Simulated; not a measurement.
# Nb2C: what changed settings do, part 2 of 2

Aim: change settings of a sound input for Nb2C at random, sound and unsound, see how each run ends, and step back from each failure until it runs.

DFT PBE, scalar-relativistic, plane waves, PAW for the reference; the trials change it, as their inputs show. Earlier steps stand in the parts before.

These settings were drawn at random to show what each does; none of the numbers is a converged property of the crystal.

The input of step 2, to which the differences refer:

```yaml
crystal:
  lattice:
    - [3.1483736437, 0.0, 0.0]
    - [-1.5741868219, 2.7265715561, 0.0]
    - [0.0, 0.0, 4.9956079]
  atoms:
    - { symbol: Nb, position: [0.66666667, 0.33333333, 0.74864809] }
    - { symbol: Nb, position: [0.33333333, 0.66666667, 0.25135191] }
    - { symbol: C, position: [0.0, 0.0, 0.0] }
basis:
  ecutwfc: 420
kpoints:
  mp_grid: { grid: [9, 9, 6] }
hamiltonian:
  xc: pbe
scf:
  occupations: { method: gaussian, width: 0.1 }
output:
  forces: true
  stress: true
  eigenvalues: true
```

### Step 7. Trial 3, with the SCF limits set back

Contents of input.yaml:

```yaml
crystal:
  lattice:
    - [3.0147486317, 0.0, 0.0]
    - [-1.5073743159, 2.6108489011, 0.0]
    - [0.0, 0.0, 4.7835815521]
  atoms:
    - { symbol: Nb, position: [0.6666666667, 0.3333333333, 0.74864809] }
    - { symbol: Nb, position: [0.3333333333, 0.6666666667, 0.25135191] }
    - { symbol: C, position: [0.0, 0.0, 0.0] }
basis:
  ecutwfc: 550
kpoints:
  mp_grid: { grid: [3, 3, 1] }
hamiltonian:
  xc: pbe
scf:
  occupations: { method: gaussian, width: 0.1 }
  max_iter: 84
output:
  forces: true
  stress: true
  eigenvalues: true
```

Run with:

```bash
$ dft run input.yaml --threads 1 --pin off --max-ram 1331MiB --backend cpu --events-out ev --progress --plain --runs-dir out
```

The log of the run (excerpt; [...] marks lines left out):

```text
Warning: RAYON_NUM_THREADS=1 ignored (pool sized by the plan → 1); use --threads N
[...]
Pseudopotentials: kind: paw
Pseudopotential: Nb, paw, valence charge 13, recommended cutoff 420 eV (normal), Nb.paw
Pseudopotential: C, paw, valence charge 4, recommended cutoff 420 eV (normal), C.paw
Functional definition: PBE
[...]
Crystal: 3 atoms, lattice volume = 37.652 Å³
Basis set: ecut = 550 eV, 1087 PW (Γ), exchange–correlation on 48×48×80 points (8 copies of the dense FFT grid, shifted against one another)
Bands: 19, of which v1, the nominal top of the filled ones, is band 15 counted from 1 (14 counted from 0)
Symmetry: 12 space group operations
Space group: P-3m1 (ITA 164), of the structure as read, at distance tolerance 3.4e-5 Å
k-points: 3 of 9
[...]
SCF iter   1: F=—  HF=-9357.163722 eV  |F-HF|=—  |Δ(HF+E_count)|=         —  Δρ=1.61e-2  dr2=9.76e-2  ethr=1.77e-3  ⟨swp⟩=5.0  Hψ=264  notcnv=0
[...]
SCF iter   7: F=-9357.128557 eV  HF=-9357.128557 eV  |F-HF|=1.07e-9  |Δ(HF+E_count)|=   3.98e-9  Δρ=4.86e-6  dr2=2.32e-9  ethr=3.33e-10  ⟨swp⟩=5.3  Hψ=266  notcnv=0
[...]
SCF converged after 7 iterations
Free energy (F): -9357.128557 eV
[...]
E sigma→0 (E₀):  -9357.122288 eV
Entropy (-TS):   -0.012538 eV (-4.179 meV/atom)
Fermi energy:    19.730135 eV
[...]
--- Forces (eV/Å), atoms counted from 1 ---
  atom   1  Nb     0.00000000    -0.00000000     0.46212881
  atom   2  Nb    -0.00000000     0.00000000    -0.46212881
  atom   3  C      0.00000000    -0.00000000     0.00000000
[...]
--- Stress (GPa, compression-positive) ---
       39.257049      -0.000000       0.000000
       -0.000000      39.257049      -0.000000
        0.000000      -0.000000      29.347664
  P = ⅓ Tr σ = 35.9539 GPa (359.539 kbar)
--- Band table (eV) ---
  k-point 0: bands = ["-35.2317", "-34.9998", "-12.0001", "-10.9264", "-10.9264", "-10.7602", "-10.7602", "-10.5722", "7.4855", "13.1279", "15.6386", "15.6386", "17.8712", "19.3103", "19.7301", "19.7301", "20.3687", "20.3687", "21.6863"]
[...]
```

Run time: 0.81 s. Hardware: 1 thread of an Arm CPU, shared host; peak memory 0.26 GiB.

The run converges in 7 SCF iterations on 3 irreducible k-points: energy 38.4 meV per atom below the reference, pressure 35.95 GPa, largest force 0.462 eV/Å, no gap on the mesh.

### Step 8. Trial 4

Contents of input.yaml:

```yaml
crystal:
  lattice:
    - [3.1483736437, 0.0, 0.0]
    - [-1.5741868219, 2.7265715561, 0.0]
    - [0.0, 0.0, 4.9956079]
  atoms:
    - { symbol: Nb, position: [0.6666666667, 0.3333333333, 0.74864809] }
    - { symbol: Nb, position: [0.3333333333, 0.6666666667, 0.25135191] }
    - { symbol: C, position: [0.0, 0.0, 0.0] }
basis:
  ecutwfc: 420
kpoints:
  mp_grid: { grid: [9, 9, 6] }
hamiltonian:
  xc: pbe
scf:
  occupations: { method: gaussian, width: 0.1 }
output:
  forces: true
  stress: true
  eigenvalues: true
magnetization:
  spin_polarized: true
  initial_magnetization: 0.0
  spin_locking: { lock_magnetization: hard }
```

Run with:

```bash
$ dft run input.yaml --threads 1 --pin off --max-ram 1331MiB --backend cpu --events-out ev --progress --plain --runs-dir out
```

The log of the run (excerpt; [...] marks lines left out):

```text
Warning: output.stress: scf.convergence.dr2_threshold = 1e-7 eV (the SCF's general default) is looser than the 3e-10 eV advised for a printed stress (1e-10 eV for each atom of the cell: 3). What an SCF threshold leaves in a stress goes as its square root, and in the free energy as the [...]
Warning: RAYON_NUM_THREADS=1 ignored (pool sized by the plan → 1); use --threads N
[...]
Pseudopotentials: kind: paw
Pseudopotential: Nb, paw, valence charge 13, recommended cutoff 420 eV (normal), Nb.paw
Pseudopotential: C, paw, valence charge 4, recommended cutoff 420 eV (normal), C.paw
Functional definition: PBE
[...]
Crystal: 3 atoms, lattice volume = 42.884 Å³
Basis set: ecut = 420 eV, 833 PW (Γ), exchange–correlation on 48×48×72 points (8 copies of the dense FFT grid, shifted against one another)
Bands: 19, of which v1, the nominal top of the filled ones, is band 15 counted from 1 (14 counted from 0)
Symmetry: 12 space group operations
Space group: P-3m1 (ITA 164), of the structure as read, at distance tolerance 3.5e-5 Å
k-points: 62 of 486
[...]
Magnetization: 0.0000 μB (15.0000 up, 15.0000 down)
Absolute magnetization: 0.0000 μB (∫|ρ↑−ρ↓|)
Spin contamination: 0.0000 ħ² per cell (⟨S²⟩ above its minimum at these occupations)
Per-site moments (μB) at R_I (Å): [(0.0, 0.9113129106149803), (0.0, 0.9113129106149803), (0.0, 0.9113129106149803)]
Free energy (F): -9357.010716 eV
[...]
E sigma→0 (E₀):  -9357.007116 eV
Entropy (-TS):   -0.007199 eV (-2.400 meV/atom)
Fermi energy:    16.755967 (↑ 16.755967, ↓ 16.755967) eV
[...]
--- Forces (eV/Å), atoms counted from 1 ---
  atom   1  Nb     0.00000000    -0.00000000     0.31918243
  atom   2  Nb    -0.00000000     0.00000000    -0.31918243
  atom   3  C      0.00000000     0.00000000     0.00000000
[...]
--- Stress (GPa, compression-positive) ---
       -2.454267      -0.000000      -0.000000
       -0.000000      -2.454267      -0.000000
       -0.000000      -0.000000      -2.913038
  P = ⅓ Tr σ = -2.6072 GPa (-26.072 kbar)
--- Band table (eV; the first three rows and the last of 124) ---
  k-point 0 ↑: bands = ["-38.1518", "-38.0189", "-14.6564", "-13.9273", "-13.9273", "-13.8140", "-13.8140", "-13.7368", "5.1637", "11.1217", "13.5005", "13.5005", "14.8320", "16.7137", "17.1135", "17.1135", "17.5849", "17.5849", "18.7269"]
[...]
```

Run time: 12 s. Hardware: 1 thread of an Arm CPU, shared host; peak memory 0.37 GiB.

The run converges in 8 SCF iterations on 62 irreducible k-points: the reference's energy to 0.01 meV per atom, pressure -2.61 GPa, largest force 0.319 eV/Å, no gap on the mesh, cell moment 0.00 μB. It warns that no starting moments were given.

### Step 9. Trial 5

Contents of input.yaml:

```yaml
crystal:
  lattice:
    - [3.1483736437, 0.0, 0.0]
    - [-1.5741868219, 2.7265715561, 0.0]
    - [0.0, 0.0, 4.9956079]
  atoms:
    - { symbol: Nb, position: [0.6666666667, 0.3333333333, 0.74864809] }
    - { symbol: Nb, position: [0.3333333333, 0.6666666667, 0.25135191] }
    - { symbol: C, position: [0.0, 0.0, 0.0] }
basis:
  ecutwfc: "9 Ha"
  ecutrho_ratio: 100
kpoints:
  mp_grid: { grid: [3, 3, 1] }
hamiltonian:
  xc: lda
scf:
  occupations: { method: gaussian, width: 0.1 }
  n_extra_bands: 0
  mixing: { beta: 0.61, ndim: 2 }
  initial_density: { chi_scale: 0, normalization: atom }
  max_iter: 20
output:
  forces: true
  stress: true
  eigenvalues: true
```

Run with:

```bash
$ dft run input.yaml --threads 1 --pin off --max-ram 1331MiB --backend cpu --events-out ev --progress --plain --runs-dir out
```

The log of the run:

```text
Error: inconsistent input (scf.n_extra_bands, scf.occupations.method): n_bands = 15 leaves no empty band above the 15 bands per channel that the deck's 30 electrons occupy, and the occupations search for the Fermi level (a smearing at a finite width, or tetrahedra): a level found among occupied bands alone can fill a metal as an insulator; raise scf.n_extra_bands until at least 16 bands are solved (omitted, it auto-derives to 19) (see scf.n_extra_bands in the input reference)
```

Run time: 0.14 s. Hardware: 1 thread, shared host; peak memory 0.08 GiB.

The program refuses the input.

### Step 10. Trial 5, with the band count set back

Changes to input.yaml since step 9:

```diff
@@ -18,3 +18,2 @@
   occupations: { method: gaussian, width: 0.1 }
-  n_extra_bands: 0
   mixing: { beta: 0.61, ndim: 2 }
```

Run with:

```bash
$ dft run input.yaml --threads 1 --pin off --max-ram 1331MiB --backend cpu --events-out ev --progress --plain --runs-dir out
```

The log of the run (excerpt; [...] marks lines left out):

```text
Warning: basis.ecutwfc = 244.902476213892 eV is below the records' recommended 420 eV, and the density's cutoff is lower with it unless basis.ecutrho_ratio is high enough to keep the records' density cutoff: compare with a run at a higher cutoff
Warning: RAYON_NUM_THREADS=1 ignored (pool sized by the plan → 1); use --threads N
[...]
Pseudopotentials: kind: paw
Pseudopotential: Nb, paw, valence charge 13, recommended cutoff 420 eV (normal), Nb.paw
Pseudopotential: C, paw, valence charge 4, recommended cutoff 420 eV (normal), C.paw
Functional definition: SPW92
[...]
Crystal: 3 atoms, lattice volume = 42.884 Å³
Basis set: ecut = 244.902476213892 eV, 379 PW (Γ)
Bands: 19, of which v1, the nominal top of the filled ones, is band 15 counted from 1 (14 counted from 0)
Symmetry: 12 space group operations
Space group: P-3m1 (ITA 164), of the structure as read, at distance tolerance 3.5e-5 Å
k-points: 3 of 9
[...]
SCF iter   1: F=—  HF=-9133.041735 eV  |F-HF|=—  |Δ(HF+E_count)|=         —  Δρ=1.53e-1  dr2=1.64e1  ethr=3.10e-3  ⟨swp⟩=4.7  Hψ=237  notcnv=0
[...]
SCF iter  11: F=-9128.632544 eV  HF=-9128.632544 eV  |F-HF|=4.77e-8  |Δ(HF+E_count)|=   3.23e-8  Δρ=8.41e-6  dr2=6.28e-8  ethr=3.33e-10  ⟨swp⟩=4.0  Hψ=181  notcnv=0
[...]
SCF converged after 11 iterations
Free energy (F): -9128.632544 eV
[...]
E sigma→0 (E₀):  -9128.626275 eV
Entropy (-TS):   -0.012538 eV (-4.179 meV/atom)
Fermi energy:    16.783580 eV
[...]
--- Forces (eV/Å), atoms counted from 1 ---
  atom   1  Nb     0.00000000    -0.00000000     1.73665896
  atom   2  Nb    -0.00000000     0.00000000    -1.73665896
  atom   3  C     -0.00000000     0.00000000     0.00000000
[...]
--- Stress (GPa, compression-positive) ---
      -13.291944      -0.000000       0.000000
       -0.000000     -13.291944       0.000000
        0.000000       0.000000     -22.707869
  P = ⅓ Tr σ = -16.4306 GPa (-164.306 kbar)
--- Band table (eV) ---
  k-point 0: bands = ["-38.4852", "-38.3540", "-14.9257", "-14.2366", "-14.2366", "-14.1304", "-14.1304", "-13.9882", "4.9245", "10.8212", "13.2440", "13.2440", "14.6705", "16.4453", "16.7836", "16.7836", "17.3042", "17.3042", "18.4417"]
[...]
```

Run time: 3.7 s. Hardware: 1 thread of an Arm CPU, shared host; peak memory 0.66 GiB.

The run converges in 11 SCF iterations on 3 irreducible k-points: pressure -16.43 GPa, largest force 1.737 eV/Å, no gap on the mesh. It warns that the cutoff lies under the recommended one.

### Step 11. Results

The summary covers parts 1 to 2.

```
trial                                                                                                             keys drawn  first outcome        set back  last run, energy against the reference (per atom)  its CPU time
    1                   the wavefunction cutoff, the SCF limits, the occupations, the functional, the grid and accuracy keys        refused  the functional                                            2.61 eV         1.9 s
    2                                                 the dispersion correction, the search for lower states, the functional      converged            none                                                n/a         4.4 s
    3                                                   the structure, the wavefunction cutoff, the SCF limits, the k-points  not converged  the SCF limits                                          -38.4 meV        0.81 s
    4                                                                                                      the spin settings      converged            none                                           0.00 meV          12 s
    5  the band count, the wavefunction cutoff, the SCF limits, the k-points, the mixing, the density cutoff, the functional        refused  the band count                                                n/a         3.7 s
```

Of the 5 drawn inputs in this table 2 converged at once. Energies (at zero smearing) are compared only where functional, U, dispersion, potentials, charge, fields and number of atoms are the reference's. The inputs are trials, many of them unsound on purpose. Their numbers show the effect of the settings and aren't properties of the material.
